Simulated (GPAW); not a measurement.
TiSi in GPAW: the effect of target pressure

Crystal: TiSi.

```
Ti Si
1.0
     1.81618   -2.11762    0.00000
     1.81618    2.11762    0.00000
     0.00000    0.00000    3.80393
Ti Si
1 1
Direct
  0.50000 0.50000 0.00000
  0.00000 0.00000 0.50000
```

The cell comes from a database or a generator and needn't be the stable form of this composition.

Alike in all runs:

```yaml
Program: GPAW 26.7.0
Task: relaxation of cell and atoms
Functional: PBEsol
Potentials_or_basis: PAW data sets generated in the run's folder for this functional
Cutoff: 600 eV
Basis: pw
k_mesh: 8 × 8 × 6
Occupations: fermi-dirac, width 0.05 eV
Spin: no spin polarisation
```

Each run relaxes the cell or the atoms first.

```tsv
target pressure	target pressure	relaxed volume (Å³/atom)
0 GPa	-	?
2 GPa	2 GPa	13.93
5 GPa	5 GPa	13.68
10 GPa	10 GPa	13.27
20 GPa	20 GPa	12.64
30 GPa	30 GPa	12.14
```

Q: What does the run with target pressure 0 GPa give?

A: Relaxed volume 14.11 Å³/atom.

Worked out: In Murnaghan's law V^(-B') rises as a straight line in P. The other rows fit best with B' = 4.6, V0 = 14.14 Å³/atom and B0 = 136 GPa, which gives 14.14 Å³/atom at 0 GPa, against the run's 14.11.

Caveats: the real-space grid changes only in steps as the cell moves; the volume moved by over 15 % at a fixed basis, so the end points are rough (some runs).

Timing: 6 timed runs behind this (PBEsol cell relaxation; inputs of 2 atoms) took 94 s to 2.3 min of wall time each (median 1.9 min), on one thread of Arm Neoverse V2. The hosts were shared with other jobs, which can slow a run.
